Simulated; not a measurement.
These are results of DFT PBE, scalar-relativistic, plane waves, PAW, and for the lanthanide a 4f-in-core norm-conserving potential, in the program, not measurements. Settings: cutoff 770 eV, Γ-centred meshes spaced at most about 0.3 Å⁻¹, and about 0.25 Å⁻¹ or finer for metals (2π included), Gaussian smearing. No spin polarisation.

These are static total energies at zero pressure.

Two relaxed structures of ErZn:

A.

```
CELL_PARAMETERS angstrom
3.52615 0.00000 0.00000
0.00000 3.52615 0.00000
0.00000 0.00000 3.52615
ATOMIC_POSITIONS crystal
Er 0.00000 0.00000 0.00000
Zn 0.50000 0.50000 0.50000
```

B.

```
CELL_PARAMETERS angstrom
3.47306 0.00000 0.00000
-1.73653 3.00776 0.00000
0.00000 0.00000 4.56558
ATOMIC_POSITIONS crystal
Er 0.66667 0.33333 0.50000
Zn 0.33333 0.66667 0.00000
```

Question: Which is lower in energy, and by how much?

Answer: A is lower, by 0.30 eV/atom. A has the caesium chloride type, space group Pm-3m (No. 221), 21.9 Å³/atom and no gap on its mesh; B has space group P-6m2 (No. 187), 23.8 Å³/atom and no gap. Counting all near atoms (those within 1.25 times the shortest distance at each site; a plus sign parts nearer from farther groups), A has Er 8+6, Zn 8+6 and B has Er 6+6, Zn 6+6. The denser one is the lower, and pressure would at first widen the difference. Origin: A, reached from a Materials Project cell, among other starts; B, invented. Checks on A: no imaginary mode at Γ (other wave vectors untested).

Cells relaxed within their symmetry can be saddle points.

The lanthanide is trivalent by construction, without f bands, f moments or other valences.
